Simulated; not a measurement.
# NbAs2: convergence and cost

An exercise on one series of results from a longer session: the logs are not shown, and one member is left open.

Program: an electronic-structure code. Level of theory: DFT r2SCAN, scalar-relativistic, plane waves, PAW for the base; runs at other levels say so in their headings and inputs. These are calculated values, not measurements.

1 further run of the same task is left out (it didn't finish).

**The structure to begin with**

The structure is monoclinic, space group C2 (No. 5). Conventional cell: a = 9.357 Å, b = 3.382 Å, c = 7.792 Å, α = 90.00°, β = 119.46°, γ = 90.00°. Nb (site symmetry 1) has 8 As at 2.54 to 2.82 Å in its first shell of neighbours. As (site symmetry 1) has 3 As at 2.45 to 2.84 Å and 3 Nb at 2.54 to 2.82 Å in its first shell of neighbours. Around As (site symmetry 1) lie 5 Nb at 2.66 to 2.75 Å.

Structure file:

```
Nb As
1.0
     4.67850   -1.69115    0.00000
     4.67850    1.69115    0.00000
    -3.83223    0.00000    6.78449
Nb As
2 4
Direct
  0.84440 0.84440 0.30440
  0.15560 0.15560 0.69560
  0.07290 0.20690 0.02570
  0.79310 0.92710 0.97430
  0.60680 0.58280 0.39280
  0.41720 0.39320 0.60720
```

The structure comes from the Crystallography Open Database; it is used as listed.

The first run:

The input, input.yaml:

```yaml
crystal:
  lattice:
    - [4.6785, -1.69115, 0.0]
    - [4.6785, 1.69115, 0.0]
    - [-3.83223, 0.0, 6.78449]
  atoms:
    - { symbol: Nb, position: [0.8444, 0.8444, 0.3044] }
    - { symbol: Nb, position: [0.1556, 0.1556, 0.6956] }
    - { symbol: As, position: [0.0729, 0.2069, 0.0257] }
    - { symbol: As, position: [0.7931, 0.9271, 0.9743] }
    - { symbol: As, position: [0.6068, 0.5828, 0.3928] }
    - { symbol: As, position: [0.4172, 0.3932, 0.6072] }
basis:
  ecutwfc: 500
kpoints:
  mp_grid: { grid: [6, 6, 4] }
hamiltonian:
  xc: r2scan
scf:
  occupations: { method: gaussian, width: 0.1 }
output:
  forces: true
  stress: true
  eigenvalues: true
```

Started as:

```bash
dft run input.yaml --threads 1 --pin off --max-ram 2560MiB --backend cpu --events-out ev --progress --plain --runs-dir out
```

Among the steps run: Probe: one point at the start; The base run, for reference; Functional: LDA; Functional: PBE; Functional set to PBEsol.

One table of the session follows, with a row left open; its other results are not shown here.

```
functional  largest force (eV/Å)
    r2SCAN                 1.097
       LDA                     ?
       PBE                 1.049
    PBEsol                 1.017
```

Estimate the missing values for LDA.

The run gave: largest force (eV/Å): 0.988. In the column «largest force (eV/Å)» it is the lowest.

Limits of these values: The listed cell is far from this method's equilibrium (3.4 GPa, forces up to 1.10 eV/Å), so its values are not those of the relaxed crystal.

Wall times with 6 atoms in the input, where recorded: LDA single point, 35 s; PBE single point, 42 s; PBEsol single point, 49 s; r2SCAN single point (2 runs), 15 to 99 s each. They ran on one thread of AMD EPYC 9R45 (Zen 5). This isn't a like-for-like benchmark. The hosts were shared with other jobs. The program was a development build.
